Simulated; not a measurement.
## VN: computed properties

Computed with DFT PBE, scalar-relativistic, plane waves, PAW.

Plane waves to 420 eV, a k mesh through Γ of 24×24×20 on the computed 2-atom cell and Gaussian smearing (0.10 eV); no spin polarisation.

The structure is relaxed at this level of theory with its symmetry kept, and needn't be the ground state of this composition.

```yaml
crystal:
  lattice:
    - [2.73974, 0.00000, 0.00000]
    - [-1.36987, 2.37269, 0.00000]
    - [0.00000, 0.00000, 2.64562]
  atoms:
    - { symbol: V, position: [0.66667, 0.33333, 0.00000] }
    - { symbol: N, position: [0.33333, 0.66667, 0.50000] }
```

```json
{"Space group": "P-6m2 (No. 187)", "Volume per atom": "8.60 Å³", "Formation energy from the elements' standard states (uncorrected)": "-1.160 eV/atom", "Kohn–Sham band gap": "none (metal)", "Density of states at the Fermi level": "0.3 states/eV per cell", "Orbital (Löwdin) character within 0.5 eV of the Fermi level": "V 3d 88 %", "Bader charge by site (e)": "V (1 in the cell) 1.42, N (1 in the cell) -1.42"}
```

A magnetic start lost its moments in a first run, so spin was left out; other magnetic orders weren't tried.

It was relaxed from a Materials Project cell. Löwdin shares on free-atom orbitals overweight diffuse shells.

Wall times with 2 atoms in the input, where recorded: PBE single point (2 runs), 4.7 to 85 s each; PBE cell relaxation, 2.5 min. They ran on one thread of Intel Xeon Platinum 8259CL (Skylake/Cascade Lake). The times give a sense of scale, and aren't a controlled comparison. The hosts were shared, and the program was a development build.
